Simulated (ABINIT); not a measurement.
# MnIr (P4/mmm) in ABINIT: optical spectrum with LDA

Aim: the optical spectrum of MnIr with LDA.

All numbers are computed with ABINIT 10.8.3 (patched build); they aren't measurements. Logs are shortened: lines on timing, memory, paths and dates and some standing lists are left out, and cuts for length are marked. The log counts tension as positive stress, the text compression.

**1. The undisturbed crystal**

It takes space group P4/mmm (No. 123, tetragonal). Conventional cell: a = 2.726 Å, b = 2.726 Å, c = 3.643 Å, α = 90.00°, β = 90.00°, γ = 90.00°. Around Ir (site symmetry 4/mmm) lie 8 Mn at 2.65 Å and 4 Ir at 2.73 Å. Mn (site symmetry 4/mmm) has 8 Ir at 2.65 Å and 4 Mn at 2.73 Å as nearest neighbours.

**2. Optical spectrum, LDA, collinear spin, ferromagnetic start (cell relaxed at zero pressure by an earlier run)**

Input file run.abi:

```
# Datasets
ndtset 3

# Pseudopotentials
pp_dirpath "./"
pseudos "Ir.upf, Mn.upf"

# Structure
acell 4.9092245782 4.9092245782 6.744902646
rprim
     1.0000000000     0.0000000000     0.0000000000
     0.0000000000     1.0000000000     0.0000000000
     0.0000000000     0.0000000000     1.0000000000
ntypat 2
znucl 77 25
natom 2
typat 1 2
chkprim 0
chksymtnons 0
tolsym 1.0e-6
xred
            0.0            0.0            0.0
            1/2            1/2            1/2

# Plane-wave basis
ecut 48.0
ecutsm 0.5

# k points
ngkpt 14 14 10
nshiftk 1
shiftk 0.5 0.5 0.5
istwfk *1

# Exchange and correlation
ixc 7

# Bands and occupations
occopt 7
tsmear 0.1 eV

# Spin
nsppol 2
spinat
     0.0000000000     0.0000000000     0.6000000000
     0.0000000000     0.0000000000     4.0000000000

# SCF cycle
nstep 80

# Output
iomode 3
prteig 0
prtebands 0

# Dataset 1: ground state
nband1 22
tolvrs1 1.0e-12
prtden1 1
prtwf1 0
kptopt1 1

# Dataset 2: empty bands at fixed density
iscf2 -3
getden2 1
nband2 28
nbdbuf2 4
tolwfr2 1.0e-12
nstep2 120
prtden2 0
kptopt2 1

# Dataset 3: wave functions and velocity matrix elements in the full zone
optdriver3 8
wfk_task3 "wfk_optics_fullbz"
getwfk3 2
nband3 24
kptopt3 1
prtevk3 1
inclvkb3 2
```

Input file optic.abi:

```
&FILES
 ddkfile_1 = 'runo_DS3_1_EVK.nc',
 ddkfile_2 = 'runo_DS3_2_EVK.nc',
 ddkfile_3 = 'runo_DS3_3_EVK.nc',
 wfkfile = 'runo_DS3_WFK.nc'
/
&PARAMETERS
 broadening = 0.007350,
 domega = 0.002,
 maxomega = 0.8,
 scissor = 0.000000,
 tolerance = 0.002
/
&COMPUTATIONS
 num_lin_comp = 2,
 lin_comp = 11,33,
 num_nonlin_comp = 0
/
```

Potentials or basis: PseudoDojo NC SR LDA v0.4.1 standard.

Command:

```sh
mpirun --bind-to none -np 4 abinit run.abi > log 2>&1
optic optic.abi > optic.log 2>&1
```

run.abo:

```text
.Version 10.8.3 of ABINIT
 DATASET    1 : space group P4/m m m (#123); Bravais tP (primitive tetrag.)
================================================================================
 Values of the parameters that define the memory need for DATASET  1.
     intxc =       0    ionmov =       0      iscf =       7    lmnmax =       8
     lnmax =       8     mgfft =      45  mpssoang =       4    mqgrid =    3001
     natom =       2  nloc_mem =       1    nspden =       2   nspinor =       1
    nsppol =       2      nsym =      16    n1xccc =    2501    ntypat =       2
    occopt =       7   xclevel =       1
       mpw =        2597          nfft =       46080          nkpt =         140
================================================================================
================================================================================
[... 13 lines left out ...]
 DATASET    3 : space group P4/m m m (#123); Bravais tP (primitive tetrag.)
================================================================================
 Values of the parameters that define the memory need for DATASET  3.
     intxc =       0    ionmov =       0      iscf =       7    lmnmax =       8
     lnmax =       8     mgfft =      45  mpssoang =       4    mqgrid =    3001
     natom =       2  nloc_mem =       1    nspden =       2   nspinor =       1
    nsppol =       2      nsym =      16    n1xccc =    2501    ntypat =       2
    occopt =       7   xclevel =       1
       mpw =        2597          nfft =       46080          nkpt =         140
================================================================================
================================================================================

--------------------------------------------------------------------------------
------------- Echo of variables that govern the present computation ------------
--------------------------------------------------------------------------------
 -outvars: echo values of preprocessed input variables --------
            acell      4.9092245782E+00  4.9092245782E+00  6.7449026460E+00 Bohr
              amu      1.92220000E+02  5.49380500E+01
          chkprim           0
      chksymtnons           0
             ecut      4.80000000E+01 Hartree
           ecutsm      5.00000000E-01 Hartree
           getden1          0
           getden2          1
           getden3          0
           getwfk1          0
           getwfk2          0
           getwfk3          2
             iscf1          7
             iscf2         -3
             iscf3          7
              ixc           7
           jdtset        1    2    3
                       outvar_i_n : Printing only first  50 k-points.
         kptrlatt       14    0    0      0   14    0      0    0   10
          kptrlen      6.74490265E+01
            natom           2
            nband1         22
            nband2         28
            nband3         24
           nbdbuf1          0
           nbdbuf2          4
           nbdbuf3          0
           ndtset           3
            ngfft          32      32      45
             nkpt         140
           nspden           2
           nsppol           2
            nstep1         80
            nstep2        120
            nstep3         80
             nsym          16
           ntypat           2
                       prtocc : prtvol=0, do not print more k-points.
                       1.000000  1.000000  1.000000  1.000000  1.000000  1.000000
                       1.000000  1.000000  1.000000  1.000000  1.000000  1.000000
                       1.000000  1.000000  1.000000  1.000000  0.000000  0.000000
                       0.000000  0.000000  0.000000  0.000000
                       1.000000  1.000000  1.000000  1.000000  1.000000  1.000000
                       1.000000  1.000000  1.000000  1.000000  1.000000  1.000000
                       1.000000  1.000000  1.000000  1.000000  0.000000  0.000000
                       0.000000  0.000000  0.000000  0.000000
                       1.000000  1.000000  1.000000  1.000000  1.000000  1.000000
                       1.000000  1.000000  1.000000  1.000000  1.000000  1.000000
                       1.000000  1.000000  1.000000  1.000000  0.000000  0.000000
                       0.000000  0.000000  0.000000  0.000000
                       1.000000  1.000000  1.000000  1.000000  1.000000  1.000000
                       1.000000  1.000000  1.000000  1.000000  1.000000  1.000000
                       1.000000  1.000000  1.000000  1.000000  0.000000  0.000000
                       0.000000  0.000000  0.000000  0.000000
[... 636 lines left out ...]
                       1.000000  1.000000  1.000000  1.000000  0.000000  0.000000
                       0.000000  0.000000  0.000000  0.000000  0.000000  0.000000
                       prtocc : prtvol=0, do not print more k-points.
           occopt           7
        optdriver1          0
        optdriver2          0
        optdriver3          8
           prtden1          1
           prtden2          0
           prtden3          1
        prtebands           0
           prteig           0
           prtevk1          0
           prtevk2          0
           prtevk3          1
            prtwf1          0
[... 293 lines left out ...]
  5.1985E-01  5.5665E-01  6.0412E-01  6.2610E-01  6.6487E-01  6.7325E-01
  6.8851E-01  7.4621E-01  1.0906E+00  1.0991E+00  1.1138E+00  1.2361E+00
  1.4095E+00  1.4171E+00  1.4530E+00  1.4642E+00
 prteigrs : prtvol=0 or 1, do not print more k-points.

--- !ResultsGS
iteration_state: {dtset: 2, }
comment   : Summary of ground state results
lattice_vectors:
- [  4.9092246,   0.0000000,   0.0000000, ]
- [  0.0000000,   4.9092246,   0.0000000, ]
- [  0.0000000,   0.0000000,   6.7449026, ]
lattice_lengths: [   4.90922,    4.90922,    6.74490, ]
lattice_angles: [ 90.000,  90.000,  90.000, ] # degrees, (23, 13, 12)
lattice_volume:   1.6255543E+02
convergence: {deltae:  0.000E+00, res2:  0.000E+00, residm:  9.995E-13, diffor:  0.000E+00, }
etotal    :  -2.23778242E+02
entropy   :   0.00000000E+00
fermie    :   6.13174447E-01
cartesian_stress_tensor: null
pressure_GPa: null
xred      :
- [  0.0000E+00,   0.0000E+00,   0.0000E+00, Ir]
- [  5.0000E-01,   5.0000E-01,   5.0000E-01, Mn]
cartesian_forces: null
force_length_stats: {min: null, max: null, mean: null, }
...

 Integrated electronic and magnetization densities in atomic spheres:
 ------------------------------------------------------------------------------------------------------------
 Radius=ratsph(iatom), smearing ratsm=  0.0000. Diff(up-dn)=approximate z local magnetic moment.
    Atom    Radius    up_density   dn_density  Total(up+dn)  Diff(up-dn)
    1 Ir   2.00000     6.685317     6.732098     13.417415    -0.046782
    2 Mn   2.00000     6.827505     6.203069     13.030574     0.624436
 ------------------------------------------------------------------------------------------------------------
  Sum:                13.512822    12.935167     26.447989     0.577655
 Total magnetization (from the atomic spheres):                0.577655
 Total magnetization (exact up - dn):                          0.600213

================================================================================

 ----iterations are completed or convergence reached----

 Mean square residual over all n,k,spin=   48.851E-14; max=  99.950E-14
 reduced coordinates (array xred) for    2 atoms
       0.000000000000      0.000000000000      0.000000000000
       0.500000000000      0.500000000000      0.500000000000

 cartesian coordinates (angstrom) at end:
    1      0.00000000000000     0.00000000000000     0.00000000000000
    2      1.29892488411296     1.29892488411296     1.78462438380056
 length scales=  4.909224578200  4.909224578200  6.744902646000 bohr
              =  2.597849768226  2.597849768226  3.569248767601 angstroms
 Eigenvalues (hartree) for nkpt= 140  k points, SPIN UP:
 kpt#   1, nband= 28, wtk=  0.00408, kpt=  0.0357  0.0357  0.0500 (reduced coord)
  -2.80041   -2.28999   -1.21387   -1.20093   -1.20090   -1.15445   -1.14894   -1.14888
   0.23791    0.35926    0.36361    0.51078    0.51382    0.54351    0.59272    0.60610
   0.65336    0.65892    0.67606    0.74111    1.08609    1.09564    1.10789    1.23557
   1.40458    1.41484    1.44896    1.46039
      occupation numbers for kpt#   1
   1.00000    1.00000    1.00000    1.00000    1.00000    1.00000    1.00000    1.00000
   1.00000    1.00000    1.00000    1.00000    1.00000    1.00000    1.00000    0.99676
   0.00000    0.00000    0.00000    0.00000    0.00000    0.00000    0.00000    0.00000
   0.00000    0.00000    0.00000    0.00000
 prteigrs : prtvol=0 or 1, do not print more k-points.

 Eigenvalues (hartree) for nkpt= 140  k points, SPIN DOWN:
 kpt#   1, nband= 28, wtk=  0.00408, kpt=  0.0357  0.0357  0.0500 (reduced coord)
  -2.80140   -2.26682   -1.21373   -1.20197   -1.20196   -1.13042   -1.12570   -1.12565
   0.23980    0.36360    0.36429    0.51701    0.51985    0.55665    0.60412    0.62610
   0.66487    0.67325    0.68851    0.74621    1.09056    1.09909    1.11382    1.23609
   1.40947    1.41707    1.45297    1.46415
      occupation numbers for kpt#   1
   1.00000    1.00000    1.00000    1.00000    1.00000    1.00000    1.00000    1.00000
   1.00000    1.00000    1.00000    1.00000    1.00000    1.00000    0.99975    0.00000
   0.00000    0.00000    0.00000    0.00000    0.00000    0.00000    0.00000    0.00000
   0.00000    0.00000    0.00000    0.00000
 prteigrs : prtvol=0 or 1, do not print more k-points.

--- !EnergyTerms
iteration_state     : {dtset: 2, }
comment             : Components of total free energy in Hartree
kinetic             :  8.00692962442500E+01
hartree             :  3.70951997726772E+01
xc                  : -3.94424334778732E+01
Ewald energy        : -1.71029248816054E+02
psp_core            :  8.64176067102690E+00
local_psp           : -1.37676766069352E+02
non_local_psp       : -1.43556656002779E+00
internal            : -2.23777758235352E+02
'-kT*entropy'       : -4.84359531406090E-04
total_energy        : -2.23778242594884E+02
...

--- !EnergyTermsDC
iteration_state     : {dtset: 2, }
comment             : '"Double-counting" decomposition of free energy'
band_energy         : -1.65374313954428E+01
Ewald energy        : -1.71029248816054E+02
psp_core            :  8.64176067102690E+00
xc_dc               : -4.48528380234006E+01
internal            : -2.23777757563870E+02
'-kT*entropy'       : -4.84359531406090E-04
total_energy_dc     : -2.23778241923402E+02
...

================================================================================
== DATASET  3 ==================================================================

--- !DatasetInfo
iteration_state: {dtset: 3, }
dimensions: {natom: 2, nkpt: 140, mband: 24, nsppol: 2, nspinor: 1, nspden: 2, mpw: 2597, }
cutoff_energies: {ecut:  48.0, pawecutdg:  -1.0, }
electrons: {nelect:   3.20000000E+01, charge:   0.00000000E+00, occopt:   7.00000000E+00, tsmear:   3.67493222E-03, }
meta: {optdriver: 8, wfk_task: 7, }
...

 mkfilename : getwfk/=0, take file _WFK from output of DATASET   2.

 Exchange-correlation functional for the present dataset will be:
  LDA: Perdew-Wang 92 LSD fit to Ceperley-Alder data - ixc=7
  J.P.Perdew and Y.Wang, PRB 45, 13244 (1992)

--------------------------------------------------------------------------------

 Computation of velocity matrix elements (DDK)

 Parameters extracted from the Abinit header:
    ecut:     48.0
    nkpt:    1960
    mband:   28
    nsppol:  2
    nspinor: 1
    useylm:  0
    inclvkb: 2
    bmin: 1, bmax: 28
    Computing diagonal and off-diagonal matrix elements
    Between band index bmin: 1, bmax: 28

== END DATASET(S) ==============================================================
================================================================================

 -outvars: echo values of variables after computation  --------
            acell      4.9092245782E+00  4.9092245782E+00  6.7449026460E+00 Bohr
           etotal1    -2.2377824192E+02
           etotal2    -2.2377824192E+02
           etotal3     0.0000000000E+00
            fcart1    -0.0000000000E+00 -0.0000000000E+00 -0.0000000000E+00
                      -0.0000000000E+00 -0.0000000000E+00 -0.0000000000E+00
            fcart3     0.0000000000E+00  0.0000000000E+00  0.0000000000E+00
                       0.0000000000E+00  0.0000000000E+00  0.0000000000E+00
           strten1    -2.6542846928E-05 -2.6542846928E-05 -4.3930325098E-05
                       0.0000000000E+00  0.0000000000E+00  0.0000000000E+00
           strten3     0.0000000000E+00  0.0000000000E+00  0.0000000000E+00
                       0.0000000000E+00  0.0000000000E+00  0.0000000000E+00
           xangst      0.0000000000E+00  0.0000000000E+00  0.0000000000E+00
                       1.2989248841E+00  1.2989248841E+00  1.7846243838E+00
             xred      0.0000000000E+00  0.0000000000E+00  0.0000000000E+00
                       5.0000000000E-01  5.0000000000E-01  5.0000000000E-01
 Calculation completed.
```

It took 8.2 min on 4 MPI ranks of Arm Neoverse V2, shared host; peak memory 6.9 GiB.

Results:

```yaml
Free_energy: -6089.3162 eV
Pressure: 1.0 GPa
Net_moment: 0.60 μB per cell
Site_moments: Ir -0.05; Mn +0.62 μB
```

Dielectric function (mean over the directions given):
```
energy (eV)  real part  imaginary part
       0.33      82.15           78.02
       0.76      36.96           58.01
       1.31      17.60           47.44
       1.74       9.60           40.85
       2.29       1.09           34.36
       2.83      -6.07           29.10
       3.27      -8.75           22.32
       3.81      -7.99           14.41
       4.25      -7.23           11.30
       4.79      -4.96            8.93
       5.33      -4.67            7.20
       5.77      -3.68            6.12
       6.31      -3.05            5.18
       6.75      -2.56            4.46
       7.29      -1.74            3.55
       7.84      -0.69            3.24
       8.27      -0.49            3.82
       8.82      -0.47            3.16
       9.36      -0.06            3.28
       9.80       0.02            3.10
      10.34       0.36            3.27
      10.78       0.07            3.22
      11.32       0.00            3.01
      11.86      -0.05            2.74
      12.30       0.18            2.43
      12.84       0.29            2.42
      13.28       0.38            2.34
      13.82       0.54            2.26
      14.37       0.57            2.26
      14.80       0.78            2.30
      15.35       0.68            2.37
      15.89       0.81            2.17
      16.33       0.96            2.40
      16.87       0.92            2.35
      17.31       1.12            2.56
      17.85       1.08            2.83
      18.39       0.78            3.04
      18.83       0.98            3.25
      19.38       0.39            3.79
      19.92      -0.66            3.46
```

Caveat: the intraband (Drude) term is left out; small starting moments can end in a higher magnetic state in this program; spectra need much finer meshes, so this one isn't converged; independent-particle spectra lack excitons; the moment fell far below its start of 4 μB, so a state of higher moment may lie lower in energy. The run has no spin-orbit coupling, so splittings on Ir are missing.
